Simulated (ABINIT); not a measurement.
Crystal: BaF2 (Frankdicksonite).

```
Ba F
1.0
     0.00000    3.10005    3.10005
     3.10005    0.00000    3.10005
     3.10005    3.10005    0.00000
Ba F
1 2
Direct
  0.00000 0.00000 0.00000
  0.75000 0.75000 0.75000
  0.25000 0.25000 0.25000
```

Base run:

* Program: ABINIT 10.8.3 (patched build)
* Functional: HCTH407
* Potentials or basis: JTH PAW PBE v2.0
* Cutoff: 626 eV
* k mesh: 8 × 8 × 8
* Occupations: fermi-dirac, width 0.05 eV
* Spin: no spin polarisation

Its results: band gap on the k mesh 7.32 eV, indirect (least direct gap 7.38 eV); pressure 5.3 GPa.

After a change of settings the same cell gave: band gap on the k mesh 6.84 eV, indirect (least direct gap 6.92 eV); pressure 4.0 GPa. Which change was it?
A. functional from HCTH407 to BLYP
B. functional from HCTH407 to PBE; k mesh from 8 × 8 × 8 to 3 × 3 × 3
C. functional from HCTH407 to PBE; potentials or basis from JTH PAW PBE v2.0 to PseudoDojo NC SR PBE v0.4.1 standard; cutoff from 626 eV to 1143 eV
D. functional from HCTH407 to PBE; potentials or basis from JTH PAW PBE v2.0 to SG15 NC PBE v1.2; cutoff from 626 eV to 1143 eV

A.

Caveats: this set's barium file shifts pressures by 1.5 GPa and gaps by 0.1 eV against other sets; the PAW data sets were made with another functional, which shifts forces and pressure a little; spin-orbit coupling is left out, which moves the levels of the heavy elements.

Time and hardware: 9 timed runs behind this (inputs of 3 atoms) took 7.4 s to 13 min of wall time each (median 74 s), on one thread of Arm Neoverse V2. For example: PBE single point (3 runs), 7.4 to 50 s each; BLYP band structure, 74 s; HCTH407 band structure, 87 s; PBE band structure (3 runs), 5.1 to 13 min each. Each time covers all that its run computed. The hosts were shared with other jobs, which can slow a run.
